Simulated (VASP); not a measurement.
Runs of VASP 6.6.1 on CuPt. The structure is trigonal, space group R-3m (No. 166). The conventional cell has a = 2.713 Å, b = 2.713 Å, c = 12.819 Å, α = 90.00°, β = 90.00°, γ = 120.00°. Cu (site symmetry -3m) has 6 Pt at 2.65 Å and 6 Cu at 2.71 Å as nearest neighbours. Pt (site symmetry -3m) is surrounded by 6 Cu at 2.65 Å and 6 Pt at 2.71 Å. The cell comes from a database or a generator and needn't be the stable form of this composition.

```tsv
task	level	cell	cutoff (eV)	gap on the mesh (eV)	pressure (GPa)
single point	PBE	R-3m, 13.62 Å³/atom	520	none	6.1
single point	PBE	R-3m, 14.01 Å³/atom	520	none	(a)
relaxation of cell and atoms	PBE	relaxed	600	none	0.0
single point	r2SCAN	R-3m, 13.62 Å³/atom	520	none	0.6
```

Alike in all rows: potentials or basis VASP PAW PBE potentials, release 64 (Cu, Pt); no spin polarisation; k mesh 10 × 10 × 10; smearing fermi-dirac 0.02 eV.

Problem. Estimate the missing entries.

Solution. (a) -0.2.

Caveats: the PAW data sets were made with another functional, which shifts forces and pressure a little (some runs).

A k mesh can miss the band edges, and the runs leave out spin-orbit coupling on Pt.

A gap of «none» marks a metal or a gap under the smearing width.

Wall time of the runs with 2 atoms in the input: PBE single point (2 runs), 87 to 94 s each; PBE cell relaxation, 4.4 min; r2SCAN single point, 6 min. They ran on one MPI rank of Intel Xeon Platinum 8488C (Sapphire Rapids). Launch command: `mpirun -np 1 vasp_std > vasp.out`. Each time covers all that its run computed. The hosts were shared, so the times are rough.
